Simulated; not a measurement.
Wanted: the native input for a run.

```yaml
Task: relaxation of cell and atoms
Functional: r2SCAN
Potentials_or_basis: built-in PAW
Cutoff: "500 eV (not typed: the program's choice for these potentials)"
k_mesh: 10 × 10 × 5
Occupations: fermi-dirac, width 0.05 eV
Spin: no spin polarisation
Hubbard_terms: Cu d U = 2 eV
Hubbard_projectors: ortho-atomic (the default)
Double_counting: fll (the default)
```

The system is CuO (Tenorite).

```
CELL_PARAMETERS angstrom
2.34185 -1.71130 0.00000
2.34185 1.71130 0.00000
-0.85003 0.00000 5.05787
ATOMIC_POSITIONS crystal
Cu 0.50000 0.00000 0.50000
Cu 0.00000 0.50000 0.00000
O 0.41840 0.58160 0.75000
O 0.58160 0.41840 0.25000
```

The input as run:

input.yaml

```yaml
crystal:
  lattice:
    - [2.34185, -1.7113, 0.0]
    - [2.34185, 1.7113, 0.0]
    - [-0.8500274268, 0.0, 5.0578693947]
  atoms:
    - { symbol: Cu, position: [0.5, 0.0, 0.5] }
    - { symbol: Cu, position: [0.0, 0.5, 0.0] }
    - { symbol: O, position: [0.4184, 0.5816, 0.75] }
    - { symbol: O, position: [0.5816, 0.4184, 0.25] }
hamiltonian:
  xc: r2scan
  pseudopotentials: { kind: paw }
  hubbard: { sites: [{ species: Cu, l: d, u_eff: 2.0 }] }
kpoints:
  mp_grid: { grid: [10, 10, 5] }
scf:
  occupations: { method: fermi_dirac, width: 0.05 }
output:
  forces: true
  stress: true
  eigenvalues: true
relax:
  f_tol: 0.01
  max_steps: 40
  cell: { stress_tol: 0.05 }
```

Potentials or basis: built-in PAW.

Command:

```console
$ dft run input.yaml --threads 2 --pin off --max-ram 5632MiB --backend cpu --events-out ev --progress --plain --runs-dir out
```

It gave:

```yaml
Relaxed_volume: 10.79 Å³/atom
Relaxed_cell: a = 2.899 Å, b = 2.899 Å, c = 5.134 Å, α = 90.03°, β = 90.03°, γ = 89.70°
Space_group_after_relaxing_to_0.05_Å: P4_2/mmc (No. 131)
Energy_gained_by_relaxing: 20.0 meV/atom
Ionic_steps: 16
Pressure_after_relaxing: 0.0 GPa
Band_gap_on_the_k_mesh: none (metal or under the smearing width)
```

Caveat: the plane-wave basis is chosen anew once the cell has moved, so the energies of steps on either side of that aren't comparable; the run has no spin polarisation; U without spin polarisation on a metal has little footing; the PAW data sets come from PBE, with cores solved anew for the run's functional, which leaves a small shift of forces and pressure.

It took 3.2 min on 2 threads of Arm Neoverse V2 (shared host), peak memory 0.7 GiB.
